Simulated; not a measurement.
# Cs2NaInF6 (Fm-3m): equation of state, part 2 of 2

## 3. Single point, PBE, 16.95 Å³/atom (volume scaled by 0.96)

File input.yaml:

```yaml
crystal:
  lattice:
    - [0.0, 4.3923237044, 4.3923237044]
    - [4.3923237044, 0.0, 4.3923237044]
    - [4.3923237044, 4.3923237044, 0.0]
  atoms:
    - { symbol: Cs, position: [0.75, 0.75, 0.75] }
    - { symbol: Cs, position: [0.25, 0.25, 0.25] }
    - { symbol: In, position: [0.0, 0.0, 0.0] }
    - { symbol: Na, position: [0.5, 0.5, 0.5] }
    - { symbol: F, position: [0.771, 0.771, 0.229] }
    - { symbol: F, position: [0.229, 0.229, 0.771] }
    - { symbol: F, position: [0.771, 0.229, 0.771] }
    - { symbol: F, position: [0.229, 0.771, 0.771] }
    - { symbol: F, position: [0.229, 0.771, 0.229] }
    - { symbol: F, position: [0.771, 0.229, 0.229] }
hamiltonian:
  xc: pbe
  pseudopotentials: { kind: paw }
kpoints:
  mp_grid: { grid: [5, 5, 5] }
scf:
  occupations: { method: fermi_dirac, width: 0.05 }
output:
  forces: true
  stress: true
  eigenvalues: true
```

Potentials or basis: built-in PAW.

Started as:

```sh
$ dft run input.yaml --threads 4 --pin off --max-ram 10240MiB --backend cpu --events-out ev --progress --plain --runs-dir out
```

The program printed:

```text
Warning: RAYON_NUM_THREADS=4 ignored (pool sized by the plan → 4); use --threads N
Engine: dft, aarch64-unknown-linux-gnu
Pseudopotentials: kind: paw
[... 77 lines left out ...]
  k-point 1: bands = ["-44.4037", "-17.0342", "-16.7386", "-16.7386", "-16.6800", "-16.5811", "-16.5811", "-16.1804", "-16.1652", "-16.1652", "-13.9949", "-13.9817", "-7.0386", "-7.0386", "-7.0352", "-6.9401", "-6.9401", "-1.5021", "-1.5021", "-1.4172", "-1.1688", "-1.1688", "-1.0572", "-0.9566", "0.9345", "1.0971", "1.0971", "2.2951", "2.2951", "2.3822", "2.3980", "2.5231", "2.5731", "2.5731", "2.7150", "2.7150", "2.8156", "2.8220", "2.8220", "2.9806", "2.9806", "9.6888", "11.8838", "11.8838", "11.9394", "12.1772", "12.1772", "14.1134", "14.3355"]
  k-point 2: bands = ["-44.4037", "-17.0298", "-16.7688", "-16.7688", "-16.6276", "-16.5348", "-16.5348", "-16.2283", "-16.1825", "-16.1825", "-14.0099", "-14.0021", "-7.0363", "-7.0363", "-7.0275", "-6.9437", "-6.9437", "-1.3339", "-1.3339", "-1.1891", "-1.1891", "-1.0515", "-0.8870", "-0.7843", "0.6023", "1.0859", "1.0859", "1.9587", "2.1614", "2.2539", "2.2539", "2.3655", "2.3655", "2.4461", "2.6970", "2.6970", "2.7342", "2.7342", "2.7468", "2.9820", "2.9820", "10.5772", "11.8999", "12.6936", "12.6936", "12.9085", "12.9085", "14.0173", "14.0173"]
  k-point 9: bands = ["-44.4037", "-16.9730", "-16.7567", "-16.7203", "-16.6876", "-16.6356", "-16.5493", "-16.1987", "-16.1711", "-16.1584", "-14.0196", "-14.0144", "-7.0332", "-7.0308", "-7.0283", "-6.9592", "-6.9419", "-1.3107", "-1.2226", "-1.2044", "-1.0249", "-0.8319", "-0.7982", "-0.7465", "0.7482", "0.9095", "0.9945", "1.8408", "1.9225", "2.2345", "2.2740", "2.3205", "2.3318", "2.4435", "2.5238", "2.5608", "2.6488", "2.6892", "2.7821", "2.8049", "2.9610", "11.0431", "12.2322", "12.5675", "12.8652", "13.0643", "13.6501", "13.6860", "14.0957"]
```

Run time: 2.7 s. Hardware: 4 threads of Arm Neoverse N1, shared host; peak memory 0.58 GiB.

Results:

```yaml
Free_energy: -23286.0997 eV
Pressure: 8.7 GPa
Largest_force: 1.693 eV/Å
Band_gap_on_the_k_mesh: 6.24 eV, direct
```

Caveat: odd divisions of the mesh miss points on the zone boundary, where band edges often lie, so the gap on the mesh can be too wide; the pressure holds a Pulay correction of +0.4 GPa for the finite cutoff; spin-orbit coupling is left out, which moves the levels of the heavy elements; forces of over 1 eV/Å show positions far from the minimum, so gaps and moduli don't describe the material at rest.

## 4. Single point, PBE, 17.30 Å³/atom (volume scaled by 0.98)

input.yaml: that of step 3 with these lines changed.

```diff
@@ -2,5 +2,5 @@
   lattice:
-    - [0.0, 4.3923237044, 4.3923237044]
-    - [4.3923237044, 0.0, 4.3923237044]
-    - [4.3923237044, 4.3923237044, 0.0]
+    - [0.0, 4.4226165493, 4.4226165493]
+    - [4.4226165493, 0.0, 4.4226165493]
+    - [4.4226165493, 4.4226165493, 0.0]
   atoms:
```

Started as:

```sh
$ dft run input.yaml --threads 4 --pin off --max-ram 10240MiB --backend cpu --events-out ev --progress --plain --runs-dir out
```

It took 2.8 s on 4 threads of Arm Neoverse N1, shared host; peak memory 0.59 GiB.

The run converged. Its results:

```
Free energy            : -23286.2737 eV
Pressure               : 7.0 GPa
Largest force          : 1.449 eV/Å
Band gap on the k mesh : 6.13 eV, direct
```

Caveat: odd divisions of the mesh miss points on the zone boundary, where band edges often lie, so the gap on the mesh can be too wide; the pressure holds a Pulay correction of +0.4 GPa for the finite cutoff; spin-orbit coupling is left out, which moves the levels of the heavy elements; forces of over 1 eV/Å show positions far from the minimum, so gaps and moduli don't describe the material at rest.

## 5. Single point, PBE, 17.65 Å³/atom

input.yaml: that of step 4 with these lines changed.

```diff
@@ -2,5 +2,5 @@
   lattice:
-    - [0.0, 4.4226165493, 4.4226165493]
-    - [4.4226165493, 0.0, 4.4226165493]
-    - [4.4226165493, 4.4226165493, 0.0]
+    - [0.0, 4.4525, 4.4525]
+    - [4.4525, 0.0, 4.4525]
+    - [4.4525, 4.4525, 0.0]
   atoms:
```

Started as:

```sh
$ dft run input.yaml --threads 4 --pin off --max-ram 10240MiB --backend cpu --events-out ev --progress --plain --runs-dir out
```

It took 2.9 s on 4 threads of Arm Neoverse N1, shared host; peak memory 0.59 GiB.

Results (log left out):

* Free energy: -23286.4103 eV
* Pressure: 5.5 GPa
* Largest force: 1.224 eV/Å
* Band gap on the k mesh: 6.01 eV, indirect (least direct gap 6.02 eV)

Caveat: odd divisions of the mesh miss points on the zone boundary, where band edges often lie, so the gap on the mesh can be too wide; the pressure holds a Pulay correction of +0.4 GPa for the finite cutoff; spin-orbit coupling is left out, which moves the levels of the heavy elements; forces of over 1 eV/Å show positions far from the minimum, so gaps and moduli don't describe the material at rest.

## 6. Single point, PBE, 18.01 Å³/atom (volume scaled by 1.02)

input.yaml: that of step 5 with these lines changed.

```diff
@@ -2,5 +2,5 @@
   lattice:
-    - [0.0, 4.4525, 4.4525]
-    - [4.4525, 0.0, 4.4525]
-    - [4.4525, 4.4525, 0.0]
+    - [0.0, 4.4819876143, 4.4819876143]
+    - [4.4819876143, 0.0, 4.4819876143]
+    - [4.4819876143, 4.4819876143, 0.0]
   atoms:
@@ -27 +27,5 @@
   eigenvalues: true
+  write_density: true
+  write_potential: true
+  elf: true
+  volumetric_format: npy
```

Potentials or basis: built-in PAW.

Started as:

```sh
$ dft run input.yaml --threads 4 --pin off --max-ram 10240MiB --backend cpu --events-out ev --progress --plain --runs-dir out
```

Run time: 3.8 s. Hardware: 4 threads of Arm Neoverse N1, shared host; peak memory 0.6 GiB.

Results (log left out):

```
Free energy            : -23286.5152 eV
Pressure               : 4.1 GPa
Largest force          : 1.016 eV/Å
Band gap on the k mesh : 5.88 eV, indirect (least direct gap 5.92 eV)
```

Caveat: odd divisions of the mesh miss points on the zone boundary, where band edges often lie, so the gap on the mesh can be too wide; the pressure holds a Pulay correction of +0.4 GPa for the finite cutoff; spin-orbit coupling is left out, which moves the levels of the heavy elements; forces of over 1 eV/Å show positions far from the minimum, so gaps and moduli don't describe the material at rest.

## 7. Single point, PBE, 18.36 Å³/atom (volume scaled by 1.04)

input.yaml: that of step 6 with these lines changed.

```diff
@@ -2,5 +2,5 @@
   lattice:
-    - [0.0, 4.4819876143, 4.4819876143]
-    - [4.4819876143, 0.0, 4.4819876143]
-    - [4.4819876143, 4.4819876143, 0.0]
+    - [0.0, 4.5110922455, 4.5110922455]
+    - [4.5110922455, 0.0, 4.5110922455]
+    - [4.5110922455, 4.5110922455, 0.0]
   atoms:
@@ -27,5 +27 @@
   eigenvalues: true
-  write_density: true
-  write_potential: true
-  elf: true
-  volumetric_format: npy
```

Started as:

```sh
$ dft run input.yaml --threads 4 --pin off --max-ram 10240MiB --backend cpu --events-out ev --progress --plain --runs-dir out
```

Wall time 2.9 s (4 threads of Arm Neoverse N1, shared host); peak memory 0.6 GiB.

Results (log left out):

```yaml
Free_energy: -23286.5909 eV
Pressure: 2.8 GPa
Largest_force: 0.824 eV/Å
Band_gap_on_the_k_mesh: 5.76 eV, indirect (least direct gap 5.78 eV)
```

Caveat: odd divisions of the mesh miss points on the zone boundary, where band edges often lie, so the gap on the mesh can be too wide; the pressure holds a Pulay correction of +0.4 GPa for the finite cutoff; spin-orbit coupling is left out, which moves the levels of the heavy elements.

## 8. Single point, PBE, 18.71 Å³/atom (volume scaled by 1.06)

input.yaml: that of step 7 with these lines changed.

```diff
@@ -2,5 +2,5 @@
   lattice:
-    - [0.0, 4.5110922455, 4.5110922455]
-    - [4.5110922455, 0.0, 4.5110922455]
-    - [4.5110922455, 4.5110922455, 0.0]
+    - [0.0, 4.5398260918, 4.5398260918]
+    - [4.5398260918, 0.0, 4.5398260918]
+    - [4.5398260918, 4.5398260918, 0.0]
   atoms:
@@ -27 +27,5 @@
   eigenvalues: true
+  write_density: true
+  write_potential: true
+  elf: true
+  volumetric_format: npy
```

Started as:

```sh
$ dft run input.yaml --threads 4 --pin off --max-ram 10240MiB --backend cpu --events-out ev --progress --plain --runs-dir out
```

It took 4 s on 4 threads of Arm Neoverse N1, shared host; peak memory 0.62 GiB.

It converged, with:

```
Free energy            : -23286.6406 eV
Pressure               : 1.7 GPa
Largest force          : 0.646 eV/Å
Band gap on the k mesh : 5.64 eV, direct
```

Caveat: odd divisions of the mesh miss points on the zone boundary, where band edges often lie, so the gap on the mesh can be too wide; the pressure holds a Pulay correction of +0.4 GPa for the finite cutoff; spin-orbit coupling is left out, which moves the levels of the heavy elements.

## 9. Equation of state, PBE

Potentials or basis: built-in PAW.

This step only gathers the single runs of the series.

Results:

```
Equilibrium volume                        : 19.35 Å³/atom (rough: see the caveat)
Bulk modulus at fixed shape and positions : 47 GPa (rough)
```

Energy against volume, from the lowest point:
```csv
volume (Å³/atom),energy (meV/atom)
16.595,75.46
16.948,54.09
17.301,36.69
17.654,23.03
18.007,12.55
18.360,4.97
18.713,0.00
```

Caveat: the minimum lies near or beyond the end of the volumes run; the cell was scaled at fixed shape and fractional positions, which overstates the stiffness of a crystal with free parameters, most of all of layers and chains.
